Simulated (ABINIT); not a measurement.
BaC2, 3 atoms in the cell. The structure is tetragonal, space group I4/mmm (No. 139). The conventional cell has a = 4.407 Å, b = 4.407 Å, c = 7.269 Å, α = 90.00°, β = 90.00°, γ = 90.00°. Ba (site symmetry 4/mmm) is surrounded by 10 C at 3.00 to 3.18 Å. C (site symmetry 4mm) has 1 C at 1.26 Å as nearest neighbours. The cell comes from a database or a generator and needn't be the stable form of this composition.

- Program: ABINIT 10.8.3 (patched build)
- Task: band structure
- Functional: r2SCAN
- Potentials or basis: JTH PAW PBE v2.0
- Cutoff: 626 eV
- k mesh: 9 × 9 × 9
- Occupations: fermi-dirac, width 0.05 eV
- Spin: no spin polarisation
- Fine-grid cutoff: 1224.51 eV

Potentials or basis: JTH PAW PBE v2.0.

Command:

```console
$ mpirun --bind-to none -np 4 abinit run.abi > log 2>&1
```

Hardware: 4 MPI ranks on Arm Neoverse V2, with other jobs on the host.

Q: Estimate the wall time of this run.

A: Run time: 2.3 min on 4 MPI ranks on Arm Neoverse V2 (shared host), peak memory 0.8 GiB a rank. Counts: scf iterations 10, mpi ranks 4, k points 75, bands 13, plane waves 2532.
